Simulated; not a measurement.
**Does LiSbO3 in R3c form from LiO and SbO2?**

Plane-wave DFT with scalar-relativistic PAW potentials, cutoff 420 eV, Γ-centred meshes chosen by cell and gap, Gaussian smearing with energies taken to zero width. Every cell was relaxed (cell and atoms) in a run of its own, within the symmetry of its start. Functional: PBE.

The ternary relaxed to R3c, 10 atoms in the computed cell, a = 5.189 Å, c = 13.727 Å; sites (symmetry × multiplicity) Li 3. × 6, Sb 3. × 6, O 1 × 18.

Total energies hold large constants for each element; a whole number of eV per atom of each element is taken off below, which cancels in a balanced reaction.

| compound | lowest structure computed | structures tried | V (Å³/atom) | gap on mesh (eV) | E (eV per formula unit, common shift removed) |
| --- | --- | --- | --- | --- | --- |
| LiSbO3 | R3c | 3 | 10.67 | 1.86 | -8.1516 |
| LiO | P6_3/mmc | 3 | 8.31 | 2.11 | -2.4730 |
| SbO2 | C2/c | 5 | 13.49 | 2.06 | -4.3486 |

Balance the reaction and work out its energy at 0 K.

The balance is LiO + SbO2 → LiSbO3. ΔE = -1.330 eV per formula unit, -266 meV/atom, and the volume changes by -6.6 %. The ternary lies below these binaries, so it can form from them; whether it is stable also hangs on other ternaries and on other oxidation states, which this balance leaves out. Against the elements it is bound by 1.61 eV/atom, 6 times the size of this reaction energy: most of the binding is already in the binaries, and stability is decided by the small rest. A lower form of a binary that wasn't tried would raise the value, and a lower form of the ternary would lower it.

Spin-orbit coupling is left out, which matters for the bands of heavy elements.

Time and hardware: 6 timed runs behind this took 3.3 s to 2.5 min of wall time each (median 30 s), on 1 to 2 threads of Arm Neoverse V1 or Arm Neoverse V2 (where recorded). Launch command of the longest: `dft run input.yaml --threads 1 --pin off --max-ram 2560MiB --backend cpu --events-out ev --progress --plain --runs-dir out`. Some hosts were shared, so the times are rough. The program was a development build.
